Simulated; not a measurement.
## Stress against strain in LaPd3

```xyz
4
Lattice="4.2280 0.0000 0.0000 0.0000 4.2280 0.0000 0.0000 0.0000 4.2280" Properties=species:S:1:pos:R:3 pbc="T T T"
La    0.0000    0.0000    0.0000
Pd    0.0000    2.1140    2.1140
Pd    2.1140    0.0000    2.1140
Pd    2.1140    2.1140    0.0000
```

Atoms are numbered in the order listed.

The cell comes from COD entry 1523422, which wasn't checked; take it as a given geometry.

Spin polarisation is left out, and whether a magnetic state lies lower isn't shown here.

Spin–orbit coupling is left out, though it moves levels of the heavy atoms by tenths of an eV or more.

Computed with DFT, PBEsol, all-electron LAPW, scalar-relativistic.

Numerical set-up: a Γ-centred 9×9×9 k mesh, Fermi–Dirac smearing of 0.03 eV, basis error target 1 meV/atom, no spin polarisation.

The strain is applied along the Cartesian axes of the cell as listed (the other components stay zero). Fractional coordinates are held (clamped ions).

σ is the change of stress from the unstrained cell, whose pressure is -6.27 GPa (positive in compression); in σ tension is positive, so slopes are stress–strain coefficients at that pressure. In a metal the k mesh adds noise.

Only quantities that a quadratic follows smoothly over the whole series are listed; rougher ones are left out.

```csv
εzz,σzz (GPa),σxx (GPa)
-0.0200,-2.81,-1.72
-0.0100,-1.33,-0.84
0.0000,0.00,0.00
0.0200,2.60,1.42
```

Q: Fit the series and read off the stiffness at zero strain.

A: Least-squares fits y = p0 + p1 x + p2 x² to the rows give σzz (GPa): p1 = 135, p2 = -310; σxx (GPa): p1 = 78.6, p2 = -360. So C11 = 135 GPa and C12 = 79 GPa, which gives B = (C11 + 2 C12)/3 = 98 GPa.

Q: One run, at εzz = 0.0100, is withheld. Predict its row.

A: The fits give 1.34, 0.74; the run gave 1.30, 0.76.

Timing: 5 timed runs behind this (inputs of 4 atoms) took 38 s to 2.3 min of wall time each (median 2.1 min), on one thread of Arm Neoverse V1 or Intel Xeon 6975P-C (Granite Rapids). Launch command: `dft run input.yaml --threads 1 --pin off --max-ram 4096MiB --backend cpu --events-out ev --progress --plain --runs-dir out`. The hosts were shared, and the program was a development build.
